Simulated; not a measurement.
**LiC, one cell by several methods**

```
Li C
1.0
    -1.79576    2.40099    2.66538
     1.79576   -2.40099    2.66538
     1.79576    2.40099   -2.66538
Li C
2 2
Direct
  0.73931 0.23931 0.50000
  0.26069 0.76069 0.50000
  0.86974 0.00000 0.86974
  0.13026 0.00000 0.13026
```

Atoms are numbered in the order listed.

The conventional cell has a = 3.592 Å, b = 4.802 Å, c = 5.331 Å, α = 90.00°, β = 90.00°, γ = 90.00°. Li (atom 1) has 6 C at 2.19 to 2.36 Å as nearest neighbours. C (atom 3) is surrounded by 1 C at 1.25 Å.

The cell is the one relaxed in the Materials Project (mp-1378), not relaxed further here; entries there can be hypothetical.

Methods: DFT, r2SCAN, PAW with the program's default frozen-core files, scalar-relativistic; DFT, r2SCAN, all-electron PAW with datasets made for the crystal, scalar-relativistic; DFT, r2SCAN, all-electron LAPW, scalar-relativistic.

For PAW: a Γ-centred 10×10×10 k mesh, Fermi–Dirac smearing of 0.02 eV, cutoff 500 eV, no spin polarisation; the PAW files were made with PBE, and the program remakes their frozen cores for this functional. The crystal-made all-electron datasets (AE datasets) take a cutoff of 720 eV at this cell. LAPW targets a basis error of 1 meV/atom. The runs share mesh, smearing and spin set-up. Plane-wave (PAW) pressures include the program's estimate of the Pulay term.

Stress and pressure are positive in compression.

Levels count from the top of the valence band.

| quantity | PAW | AE datasets | LAPW |
| --- | --- | --- | --- |
| pressure (GPa) | 0.42 | 0.41 | 0.39 |
| stress xx (GPa) | 0.58 | 0.59 | 0.58 |
| stress yy (GPa) | 0.09 | 0.02 | 0.01 |
| stress zz (GPa) | 0.60 | 0.61 | 0.60 |
| force on Li1, z (eV/Å) | -0.011 | -0.011 | -0.011 |
| force on C3, y (eV/Å) | 0.183 | 0.200 | 0.199 |
| band gap (eV) | 3.723 | 3.725 | 3.724 |
| highest filled level at X (eV) | -0.881 | -0.879 | -0.879 |
| lowest empty level at X (eV) | 7.850 | 7.851 | 7.850 |
| highest filled level at Γ (eV) | -0.204 | -0.207 | -0.207 |
| lowest empty level at Γ (eV) | 3.723 | 3.725 | 3.724 |
| highest filled level at F2 (eV) | -0.696 | -0.694 | -0.694 |
| lowest empty level at F2 (eV) | 6.650 | 6.653 | 6.652 |

PAW's pressure differs from the LAPW value by +0.03 GPa.

Cost: 3 timed runs behind this (inputs of 4 atoms) needed 61 s to 1.7 min of wall time each, on one thread (processor not recorded). The program was a development build.
